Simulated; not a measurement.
Set up this calculation, as the native input.

```
Task                : relaxation of cell and atoms
Functional          : PBEsol
Potentials or basis : built-in PAW
Cutoff              : 420 eV (not typed: the program's choice for these potentials)
k mesh              : 7 × 7 × 7
Occupations         : fermi-dirac, width 0.05 eV
Spin                : collinear spin, ferromagnetic start
Starting moments    : [0.0, 0.0, 0.0, 0.0, 4.0] μB
```

The system is MnGa4.

```
Ga Mn
1.0
    -2.77186    2.77186    2.77186
     2.77186   -2.77186    2.77186
     2.77186    2.77186   -2.77186
Ga Mn
4 1
Direct
  0.50000 0.50000 0.50000
  0.50000 0.00000 0.00000
  0.00000 0.50000 0.00000
  0.00000 0.00000 0.50000
  0.00000 0.00000 0.00000
```

The cell is a database's computed one.

These files were run (other wordings do the same):

input.yaml

```yaml
crystal:
  lattice:
    - [-2.77186439, 2.77186439, 2.77186439]
    - [2.77186439, -2.77186439, 2.77186439]
    - [2.77186439, 2.77186439, -2.77186439]
  atoms:
    - { symbol: Ga, position: [0.5, 0.5, 0.5] }
    - { symbol: Ga, position: [0.5, 0.0, 0.0] }
    - { symbol: Ga, position: [0.0, 0.5, 0.0] }
    - { symbol: Ga, position: [0.0, 0.0, 0.5] }
    - { symbol: Mn, position: [0.0, 0.0, 0.0], spin: 4.0 }
hamiltonian:
  xc: pbesol
  pseudopotentials: { kind: paw }
magnetization:
  spin_polarized: true
kpoints:
  mp_grid: { grid: [7, 7, 7] }
scf:
  occupations: { method: fermi_dirac, width: 0.05 }
output:
  forces: true
  stress: true
  eigenvalues: true
relax:
  f_tol: 0.01
  max_steps: 40
  cell: { stress_tol: 0.05 }
```

Potentials or basis: built-in PAW.

Run with:

```console
$ dft run input.yaml --threads 2 --pin off --max-ram 5632MiB --backend cpu --events-out ev --progress --plain --runs-dir out
```

It gave:

The relaxed volume is 16.73 Å³/atom and the relaxed cell is a = 4.772 Å, b = 4.772 Å, c = 4.772 Å, α = 109.47°, β = 109.47°, γ = 109.47°. The space group after relaxing (to 0.05 Å) is Im-3m (No. 229) and the energy gained by relaxing is 1.8 meV/atom. The ionic steps are 4 and the pressure after relaxing is 0.0 GPa. The band gap on the k mesh is none (metal or under the smearing width). The net moment is 0.54 μB per cell and the absolute moment is 0.71 μB per cell. The site moments are Ga -0.01; Mn +0.57 μB.

Caveat: the plane-wave basis is chosen anew once the cell has moved, so the energies of steps on either side of that aren't comparable; the moment fell far below its start of 4 μB, so a state of higher moment may lie lower in energy; the PAW data sets come from PBE, with cores solved anew for the run's functional, which leaves a small shift of forces and pressure.

Wall time 9.1 s on 2 threads of AMD EPYC 9R45 96-Core Processor (Zen 5) (shared host), peak memory 0.54 GiB.
